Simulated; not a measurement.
The system is CuO.

```
Cu O
1.0
     2.87950    0.00000    0.00000
     0.03907    2.87928    0.00000
     0.01750    0.01724    5.17634
Cu O
2 2
Direct
  0.00000 0.50000 0.00000
  0.50000 0.00000 0.50000
  0.99842 0.00167 0.74989
  0.00158 0.99833 0.25011
```

The cell comes from a database or a generator and needn't be the stable form of this composition.

```yaml
Program: an electronic-structure code
Task: relaxation of cell and atoms
Functional: BLYP
Potentials_or_basis: built-in PAW
Cutoff: "420 eV (not typed: the program's choice for these potentials)"
k_mesh: 9 × 9 × 5
Occupations: fermi-dirac, width 0.05 eV
Spin: no spin polarisation
```

At the start: volume 10.73 Å³/atom.

Problem. Where does the relaxation end?

Solution. It ends after 11 steps and the volume is 11.65 Å³/atom (+8.6 %); space group P4_2/mmc (No. 131, to 0.05 Å).

The path:
| step | energy change (eV) | largest force (eV/Å) | volume (Å³) |
| --- | --- | --- | --- |
| 1 | 0.0000 | 0.0118 | 42.92 |
| 2 | -0.0848 | 0.0083 | 44.65 |
| 3 | -0.0974 | 0.0038 | 45.99 |
| 4 | -0.1038 | 0.0025 | 46.23 |
| 5 | -0.1037 | 0.0003 | 46.26 |
| 6 | -0.1285 | 0.0002 | 46.26 |
| 7 | -0.1282 | 0.0011 | 46.54 |
| 8 | -0.1280 | 0.0002 | 46.58 |
| 9 | -0.1295 | 0.0003 | 46.58 |
| 10 | -0.1294 | 0.0000 | 46.59 |
| 11 | -0.1295 | 0.0000 | 46.59 |

Final structure:
```
Cu O
1.0
     2.99421   -0.01943   -0.00495
     0.02120    2.99420   -0.00494
     0.00918    0.00906    5.19642
Cu O
2 2
Cartesian
  0.0106 1.4971 -0.0025
  1.5017 -0.0052 2.5957
  3.0010 -0.0125 3.8924
  0.0236 2.9964 1.2942
```

Caveat: the plane-wave basis is chosen anew once the cell has moved, so the energies of steps on either side of that aren't comparable; the pressure holds a Pulay correction of +0.8 GPa for the finite cutoff; the run has no spin polarisation; the PAW data sets come from PBE, with cores solved anew for the run's functional, which leaves a small shift of forces and pressure.

A run of the BLYP cell relaxation behind this (4 atoms in its input) took 81 s of wall time on 2 threads of Arm Neoverse V1, with a peak memory of 0.5 GiB. The command was `dft run input.yaml --threads 2 --pin off --max-ram 5632MiB --backend cpu --events-out ev --progress --plain --runs-dir out`. The host was shared, so the time is rough. The program was a development build.
